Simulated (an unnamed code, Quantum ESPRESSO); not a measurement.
This is a calculation of Ti2Sn for the unnamed code.

Contents of input.yaml:

```yaml
crystal:
  lattice:
    - [4.653, 0.0, 0.0]
    - [-2.3265, 4.0296162038, 0.0]
    - [0.0, 0.0, 5.7]
  atoms:
    - { symbol: Sn, position: [0.6666666667, 0.3333333333, 0.75] }
    - { symbol: Sn, position: [0.3333333333, 0.6666666667, 0.25] }
    - { symbol: Ti, position: [0.0, 0.0, 0.5] }
    - { symbol: Ti, position: [0.0, 0.0, 0.0] }
    - { symbol: Ti, position: [0.6666666667, 0.3333333333, 0.25] }
    - { symbol: Ti, position: [0.3333333333, 0.6666666667, 0.75] }
kpoints:
  mp_grid: { grid: [7, 7, 5] }
scf:
  occupations: { method: fermi_dirac, width: 0.05 }
hamiltonian:
  xc: pbesol
  pseudopotentials: { kind: all_electron, lapw: { basis_error: 0.001 } }
output:
  forces: true
  stress: true
  eigenvalues: true
  populations: true
```

Potentials or basis: all-electron LAPW, scalar-relativistic.

Run with:

```bash
$ dft run input.yaml --threads 4 --pin off --max-ram 12288MiB --backend cpu --events-out ev --progress --plain --runs-dir out
```

Problem. What does the same run look like in Quantum ESPRESSO 7.5? Potentials or basis there: GBRV 1.5 PBEsol, cutoff 925 eV.

Solution. As run (cutoffs and basis follow the program's own potentials, and thresholds, step limits or extra output files can differ):

pw.in

```
&CONTROL
  calculation = 'scf'
  prefix = 'pwscf'
  outdir = './tmp'
  pseudo_dir = './pseudo'
  tprnfor = .true.
  tstress = .true.
  disk_io = 'low'
/
&SYSTEM
  ibrav = 0
  celldm(1) = 8
  nat = 6
  ntyp = 2
  ecutwfc = 68
  ecutrho = 544
  nbnd = 50
  occupations = 'smearing'
  smearing = 'fd'
  degauss = 0.00367493
/
&ELECTRONS
  conv_thr = 1.2d-09
  electron_maxstep = 120
  mixing_beta = 0.5
/
ATOMIC_SPECIES
Sn   118.7100 sn_pbesol_v1.4.uspp.F.UPF
Ti    47.8670 ti_pbesol_v1.4.uspp.F.UPF
CELL_PARAMETERS alat
  1.0991119572355   0.0000000000000   0.0000000000000
 -0.5495559786177   0.9518588765670   0.0000000000000
  0.0000000000000   0.0000000000000   1.3464298637959
ATOMIC_POSITIONS crystal
Sn     0.6666666667    0.3333333333    0.7500000000
Sn     0.3333333333    0.6666666667    0.2500000000
Ti     0.0000000000    0.0000000000    0.5000000000
Ti     0.0000000000    0.0000000000    0.0000000000
Ti     0.6666666667    0.3333333333    0.2500000000
Ti     0.3333333333    0.6666666667    0.7500000000
K_POINTS automatic
7 7 5 0 0 0
```

The input pp_density.in:

```
&INPUTPP
  prefix = 'pwscf'
  outdir = './tmp'
  filplot = 'density.dat'
  plot_num = 0
/
&PLOT
  nfile = 1
  filepp(1) = 'density.dat'
  iflag = 3
  output_format = 6
  fileout = 'density.cube'
/
```

The input pp_potential.in:

```
&INPUTPP
  prefix = 'pwscf'
  outdir = './tmp'
  filplot = 'potential.dat'
  plot_num = 11
/
&PLOT
  nfile = 1
  filepp(1) = 'potential.dat'
  iflag = 3
  output_format = 6
  fileout = 'potential.cube'
/
```

Potentials or basis: GBRV 1.5 PBEsol.

Run with:

```sh
$ OMP_NUM_THREADS=1 mpirun -n 2 pw.x -nk 2 -in pw.in > pw.out
$ OMP_NUM_THREADS=1 mpirun -n 1 pp.x -in pp_density.in > pp_density.out
$ OMP_NUM_THREADS=1 mpirun -n 1 pp.x -in pp_potential.in > pp_potential.out
```

Both were run:

|  | unnamed code | Quantum ESPRESSO |
| --- | --- | --- |
| Pressure | -0.5 GPa | -0.7 GPa |

Where the unnamed code's input types no cutoff or centring, it takes its own default and a Γ-centred mesh.

Pressure is positive in compression.

Wall time with 6 atoms in the input: PBEsol single point in the unnamed code, 11 s on 4 threads of Arm Neoverse V2. Time covers all that its run computed. The hosts were shared with other jobs. The unnamed code was a development build.
